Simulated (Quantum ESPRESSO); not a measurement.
HfS2: zone-centre phonons under several settings

```
Hf S
1.0
     3.63966    0.00000    0.00000
    -1.81983    3.15204    0.00000
     0.00000    0.00000    6.05556
Hf S
1 2
Cartesian
  0.0000 0.0000 0.0000
  0.0000 2.1014 1.4294
  1.8198 1.0507 4.6262
```

The cell is a database's computed one.

All runs used Quantum ESPRESSO 7.5; k mesh 6 × 6 × 4, shifted; no spin polarisation; cutoff 789 eV; occupations smeared at first, fixed for the response.

```csv
level,potentials,geometry,volume (Å³/atom),pressure (GPa),lowest optical mode without the field (cm⁻¹),highest optical mode without the field (cm⁻¹),sum of the Born charges (e)
BLYP,PseudoDojo 0.4.1 SR PBE standard,"given cell, atoms relaxed",23.16,3.7,128,326,-0.23
vdW-DF-cx,PseudoDojo 0.4.1 SR PBE standard,relaxed cell,21.83,0.0,142,327,-0.27
PBE,PseudoDojo 0.4.1 SR PBE standard,"given cell, atoms relaxed",23.16,0.9,139,320,-0.23
PBEsol,PseudoDojo 0.4.1 SR PBEsol standard,relaxed cell,?,0.0,?,?,?
```

**Question.** What stands in the row left open?

**Answer.** Volume 22.17 Å³/atom; lowest optical mode without the field 143 cm⁻¹; highest optical mode without the field 323 cm⁻¹; sum of the Born charges -0.29 e.

Caveats: this functional lacks dispersion, which binds the layers, so the pressure and a relaxed spacing across them are unreliable (some runs); the potentials were made for another functional, which shifts forces and pressure (some runs); the cell is more than 3 GPa from zero pressure, which shifts response properties (some runs); the layers were relaxed without a dispersion term, so their spacing and the soft interlayer modes are unreliable (some runs).

For the row left open. Caveat: the mesh is thin for the dielectric tensor, Born charges and intensities, which usually come out too large; the layers were relaxed without a dispersion term, so their spacing and the soft interlayer modes are unreliable; the Born charges break their sum rule by 0.29 e, a sign of too thin a mesh; this functional lacks dispersion, which binds the layers, so the pressure and a relaxed spacing across them are unreliable.

Wall time of the runs: BLYP phonon run, 15 min; vdW-DF-cx phonon run, 23 min; PBE phonon run, 24 min; PBEsol phonon run, 29 min. They ran on one thread of Arm Neoverse N1 or Arm Neoverse V1. This isn't a like-for-like benchmark. The hosts were shared, so the times are rough.
